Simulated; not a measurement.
Computed with an electronic-structure code, DFT PBE, scalar-relativistic, plane waves, PAW. Settings: cutoff 420 eV, Γ-centred meshes spaced at most about 0.3 Å⁻¹, and about 0.25 Å⁻¹ or finer for metals (2π included), Gaussian smearing. No spin polarisation in the final relaxations.

All energies are static (0 K, no zero-point motion). Lower structures may exist.

Question: Order these relaxed structures of Bi₂Te₂Se by energy, lowest first, with the energy over the lowest of them.
A.

```
CELL_PARAMETERS angstrom
5.47010 0.00000 0.00000
-2.73505 4.73725 0.00000
0.00000 0.00000 8.55489
ATOMIC_POSITIONS crystal
Bi 0.00000 0.00000 0.68746
Bi 0.00000 0.00000 0.31254
Te 0.33333 0.66667 0.50000
Te 0.66667 0.33333 0.50000
Se 0.00000 0.00000 0.00000
```

B.

```
CELL_PARAMETERS angstrom
2.17521 1.25586 10.63711
-2.17521 1.25586 10.63711
0.00000 -2.51172 10.63711
ATOMIC_POSITIONS crystal
Bi 0.60824 0.60824 0.60824
Bi 0.39176 0.39176 0.39176
Te 0.21960 0.21960 0.21960
Te 0.78040 0.78040 0.78040
Se 0.00000 0.00000 0.00000
```

C.

```
CELL_PARAMETERS angstrom
5.34896 0.00000 0.00000
0.00000 5.34896 0.00000
0.00000 0.00000 6.47021
ATOMIC_POSITIONS crystal
Bi 0.00000 0.50000 0.11801
Bi 0.50000 0.00000 0.11801
Te 0.00000 0.50000 0.66935
Te 0.50000 0.00000 0.66935
Se 0.50000 0.50000 0.57428
```

D.

```
CELL_PARAMETERS angstrom
-2.96879 2.96879 4.87316
2.96879 -2.96879 4.87316
2.96879 2.96879 -4.87316
ATOMIC_POSITIONS crystal
Bi 0.50000 0.50000 0.00000
Bi 0.25000 0.75000 0.50000
Te 0.93006 0.43006 0.50000
Te 0.56994 0.06994 0.50000
Se 0.00000 0.00000 0.00000
```

Answer: B (0 meV/atom), D (533 meV/atom), C (550 meV/atom), A (596 meV/atom). Forms: B R-3m; D I-4m2; C P4mm; A P6/mmm. Counting Se or Te atoms around Bi (for each partner element, those within 1.25 times its shortest distance or 1.15 times the sum of covalent radii, where it is the nearest in units of that sum or under 1.3; a plus sign parts groups by distance over the sum of covalent radii; a slash parts the counts of unlike sites): B has Bi 6; D has Bi 2/4; C has Bi 1+1; A has Bi 1+6.

Weakly bound directions are ill-defined at this level, which has no dispersion term (R-3m), and this can change margins and order among such cells. Spin–orbit coupling, which can matter for Bi and Te, is left out. The R-3m cell at 34.9 Å³/atom was relaxed from a Materials Project cell. Cells relaxed within their symmetry can be saddle points. Some types were kept out of the candidates beforehand, so the set may lack a known form.

Timing: 4 of the runs behind this (PBE cell relaxation; inputs of 5 atoms) needed 3.2 to 8.7 min of wall time each, on one thread of Arm Neoverse V1. Launch command: `dft run input.yaml --threads 1 --pin off --max-ram 2560MiB --backend cpu --events-out ev --progress --plain --runs-dir out`. The hosts were shared, so the times are rough. The program was a development build.
